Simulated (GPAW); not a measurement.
The system is TiNb.

```xyz
2
Lattice="1.6410 -2.3180 0.0000 1.6410 2.3180 0.0000 0.0000 0.0000 4.6459" Properties=species:S:1:pos:R:3 pbc="T T T"
Nb    0.0000    0.0000    0.0000
Ti    1.6410    0.0000    2.3230
```

The cell comes from a database or a generator and needn't be the stable form of this composition.

Base run:

| Item | Value |
| --- | --- |
| Program | GPAW 26.7.0 |
| Functional | PBEsol |
| Potentials or basis | PAW data sets generated in the run's folder for this functional |
| Cutoff | 600 eV |
| Basis | pw |
| k mesh | 8 × 8 × 5 |
| Occupations | fermi-dirac, width 0.05 eV |
| Spin | no spin polarisation |

Its results: pressure -6.4 GPa.

Question: The run is repeated on the same cell with these changes: functional from PBEsol to LDA; potentials or basis from PAW data sets generated in the run's folder for this functional to the program's PAW data sets (release 1.2.1) made for this functional. What comes out?

Answer: Pressure -10.6 GPa.

Not every run made on this cell is shown here.

Wall time of the runs with 2 atoms in the input: PBEsol band structure, 36 s on one thread of AMD EPYC 9R45 (Zen 5); LDA band structure, 78 s on one thread of Arm Neoverse V1. The times give a sense of scale, and aren't a controlled comparison. The hosts were shared with other jobs.
